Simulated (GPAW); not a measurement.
Wanted: an ASE script for a GPAW 26.7.0 run.

```yaml
Task: relaxation of cell and atoms
Functional: TASK
Potentials_or_basis: GPAW PAW data sets (gpaw-data 1.2.1)
Cutoff: 600 eV
Basis: pw
k_mesh: 8 × 8 × 5
Occupations: fermi-dirac, width 0.05 eV
Spin: no spin polarisation
Maxiter: 150
Optimizer: FIRE
Fmax: 0.01 eV/Å
Max_steps: 60
Convergence: density=1e-06 energy=1e-06 eigenstates=1e-10
```

The structure of Ru lies in POSCAR:

```
Ru
1.0
    2.7058000000      0.0000000000      0.0000000000
   -1.3529000000      2.3432915376      0.0000000000
    0.0000000000      0.0000000000      4.2819000000
Ru
2
Direct
    0.6666666667      0.3333333333      0.7500000000
    0.3333333333      0.6666666667      0.2500000000
```

One way to write it, as run:

run.py

```python
from ase.filters import FrechetCellFilter
from ase.io import read, write
from ase.optimize import FIRE
from gpaw import GPAW, PW

atoms = read('POSCAR')

calc = GPAW(mode=PW(600),
            xc='MGGA_X_TASK+LDA_C_PW',
            kpts={'size': (8, 8, 5), 'gamma': True},
            occupations={'name': 'fermi-dirac', 'width': 0.05},
            nbands=29,
            convergence={'density': 1e-06, 'energy': 1e-06, 'eigenstates': 1e-10},
            maxiter=150,
            txt='gpaw.txt')
atoms.calc = calc
opt = FIRE(FrechetCellFilter(atoms), trajectory='relax.traj', logfile='-')
done = opt.run(fmax=0.01, steps=60)
calc.write('gs.gpw')
write('result.traj', atoms)
print('Converged:', done)
print('Cell:', atoms.cell.cellpar().round(4))
print('Volume:', round(atoms.get_volume(), 4))
print(atoms.get_scaled_positions().round(5))
```

Potentials or basis: GPAW PAW data sets (gpaw-data 1.2.1), pw.

The run is started by

```bash
$ OMP_NUM_THREADS=1 python run.py
```

Results of the run:

The relaxed volume is 13.55 Å³/atom and the relaxed cell is a = 2.707 Å, b = 2.707 Å, c = 4.269 Å, α = 90.00°, β = 90.00°, γ = 120.00°. The space group after relaxing (to 0.05 Å) is P6_3/mmc (No. 194) and the energy gained by relaxing is 0.2 meV/atom. The ionic steps are 8, the pressure after relaxing is 0.0 GPa and the band gap on the k mesh is none (metal or under the smearing width).

Caveat: the real-space grid changes only in steps as the cell moves; the PAW data sets were made with another functional, which shifts forces and pressure a little.

Run time: 9.8 min on 1 thread of Arm Neoverse V1, on a shared host, peak memory 0.68 GiB.
